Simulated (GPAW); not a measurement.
Here is a GPAW 26.7.0 calculation.

The input run.py:

```python
from ase import Atoms
from ase.eos import EquationOfState
from ase.io import Trajectory
from ase.units import GPa
from ase.parallel import parprint
from gpaw import GPAW, PW, setup_paths

setup_paths.insert(0, '.')

atoms = Atoms(['In', 'In', 'As', 'As'],
              cell=[[4.3113997005, 0.0, 0.0],
                    [-2.1556998503, 3.7337816665, 0.0],
                    [0.0, 0.0, 7.08878558]],
              scaled_positions=[[0.3333333333, 0.6666666667, 0.00058814],
                                [0.6666666667, 0.3333333333, 0.50058814],
                                [0.3333333333, 0.6666666667, 0.37491186],
                                [0.6666666667, 0.3333333333, 0.87491186]],
              pbc=True)

traj = Trajectory('eos.traj', 'w')
volumes, energies = [], []
for x in [0.94, 0.96, 0.98, 1.0, 1.02, 1.04, 1.06]:
    a = atoms.copy()
    a.set_cell(atoms.cell * x**(1 / 3), scale_atoms=True)
    calc = GPAW(mode=PW(600),
                xc='PBEsol',
                kpts={'size': (7, 7, 4), 'gamma': True},
                occupations={'name': 'fermi-dirac', 'width': 0.05},
                nbands=31,
                convergence={'density': 1e-05, 'energy': 1e-05},
                maxiter=150,
                txt=f'eos-{x:.2f}.txt')
    a.calc = calc
    energies.append(a.get_potential_energy(force_consistent=True))
    volumes.append(a.get_volume())
    p = -a.get_stress()[:3].mean() / GPa
    calc.write(f'eos-{x:.2f}.gpw')
    traj.write(a)
    parprint(f'{x:.2f} {volumes[-1]:10.4f} A^3 {energies[-1]:14.6f} eV {p:9.3f} GPa', flush=True)

v0, e0, B = EquationOfState(volumes, energies, eos='birchmurnaghan').fit()
parprint(f'V0 = {v0:.4f} A^3, E0 = {e0:.6f} eV, B0 = {B / GPa:.2f} GPa')
```

Potentials or basis: PAW data sets generated in the run's folder for this functional, pw.

Run with:

```console
$ gpaw-setup -f PBEsol As In
$ OMP_NUM_THREADS=1 mpirun -n 4 gpaw python run.py
```

(1) Estimate the bulk modulus at fixed shape and positions.

(2) What does it give for the pressure derivative of the bulk modulus?

(3) What does it give for the equilibrium volume?

Answers

(1) 56 GPa.

(2) 4.7.

(3) 28.11 Å³/atom.

Caveat: the cell was scaled at fixed shape and fractional positions, which overstates the stiffness of a crystal with free parameters, most of all of layers and chains.

The PBEsol equation of state behind this (4 atoms in its input) needed 1.9 min (wall time) on 4 MPI ranks of Arm Neoverse V1. The host was shared with other jobs, which can slow a run.
